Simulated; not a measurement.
## TaCuN$_{2}$: work and stress of cleavage

Method: DFT PBEsol, scalar-relativistic, plane waves, PAW. Cutoff 420 eV, Γ-centred 12×12×2 k-points, Gaussian smearing of 0.03 eV. Spin–orbit coupling is left out, which matters for the heavy elements here. No spin polarisation. Energies are free energies at this smearing, counted from the undisturbed cell; pressure is positive in compression.

The undisturbed cell (relaxed at this level):

```xyz
12
Lattice="-1.5608 -2.7033 0.0000 1.5608 -2.7033 0.0000 0.0000 0.0000 17.3425" Properties=species:S:1:pos:R:3 pbc="T T T"
Ta    0.0000    0.0000    7.7556
Ta    0.0000   -1.8022   13.5364
Ta    0.0000   -3.6044    1.9747
Cu    0.0000   -3.6044   10.6460
Cu    0.0000    0.0000   16.4268
Cu    0.0000   -1.8022    4.8652
N     0.0000    0.0000    0.9151
N     0.0000   -1.8022    6.6960
N     0.0000   -3.6044   12.4768
N     0.0000    0.0000   14.5960
N     0.0000   -1.8022    3.0343
N     0.0000   -3.6044    8.8152
```

The cut lies on the cell's a–b face, a (0 0 1) plane (indices in the standard cell, whose axes needn't be the Cartesian ones shown) of area 8.44 Å², between layers 1.83 Å apart. Vector c is lengthened by d along the normal with the atoms' Cartesian places fixed: one unrelaxed cut a cell. The traction is positive where the two halves pull on each other.

| d (Å) | energy (J/m²) | traction (GPa) |
| --- | --- | --- |
| -0.30 | 2.17 | -191.0 |
| -0.15 | 0.40 | -61.0 |
| 0.00 | 0.00 | 0.0 |
| 0.25 | 0.54 | 34.2 |
| 0.50 | 1.46 | 37.6 |
| 0.75 | 2.35 | 32.2 |
| 1.00 | 3.06 | 24.4 |
| 1.50 | 3.93 | 11.6 |
| 2.00 | 4.32 | 4.7 |
| 3.00 | 4.56 | 0.9 |
| 4.50 | 4.63 | 0.2 |
| 6.00 | 4.65 | 0.1 |

What are the work of separation and the cleavage stress, and do they fit the universal binding curve?

The energy levels off near W ≈ 4.65 J/m² (the traction is down to 0.1 GPa), the energy of the two unrelaxed faces, 2.33 J/m² each on average. The largest sampled traction is 37.6 GPa at d = 0.50 Å, and a parabola through it and its two neighbours peaks at σ_max ≈ 37.6 GPa, d ≈ 0.47 Å. The curve E = W[1 − (1 + d/ℓ)exp(−d/ℓ)] peaks in traction at d = ℓ with σ_max = W/(eℓ); with 1 J/m² per Å = 10 GPa this W and σ_max give ℓ = 0.45 Å. A parabola through that curve at the same three d peaks at 0.50 Å, against 0.47 Å here, a fair fit. The cut parts unlike faces (Cu and N); in an ionic crystal that makes them polar, and the energy then depends on the thickness of the slab. The opened faces are metallic here, and spin polarisation, left out, could lower W. Real crystals break at far lower stress, because cracks concentrate it, and on the plane of lowest W, which needn't be this one.

The cut is rigid; relaxing the faces lowers these energies and usually the stresses.

The gap closes along the scan, which can put kinks into the curve.

Cost: 12 runs of about 14 core-minutes in all, on Arm Neoverse V1 (shared hosts).